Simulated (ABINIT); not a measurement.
LaBi:

```
Bi La
1.0
     0.00000    3.28250    3.28250
     3.28250    0.00000    3.28250
     3.28250    3.28250    0.00000
Bi La
1 1
Direct
  0.50000 0.50000 0.50000
  0.00000 0.00000 0.00000
```

Base run:

```yaml
Program: ABINIT 10.8.3 (patched build)
Functional: BP86
Potentials_or_basis: JTH PAW PBE v2.0
Cutoff: 680 eV
k_mesh: 7 × 7 × 7
Occupations: fermi-dirac, width 0.05 eV
Spin: no spin polarisation
```

Its results: band gap on the k mesh none (metal or under the smearing width); pressure 2.4 GPa.

Question: The run is repeated on the same cell with these changes: functional from BP86 to HCTH407. What comes out?

Answer: Band gap on the k mesh none (metal or under the smearing width); pressure 3.8 GPa.

Caveats: the PAW data sets were made with another functional, which shifts forces and pressure a little; spin-orbit coupling is left out, which moves the levels of the heavy elements.

Wall time of the runs with 2 atoms in the input: BP86 band structure, 5 min; HCTH407 band structure, 5.7 min. They ran on one thread of Arm Neoverse V2. Launch command: `abinit run.abi > log 2>&1`. This isn't a like-for-like benchmark. The hosts were shared, so the times are rough.
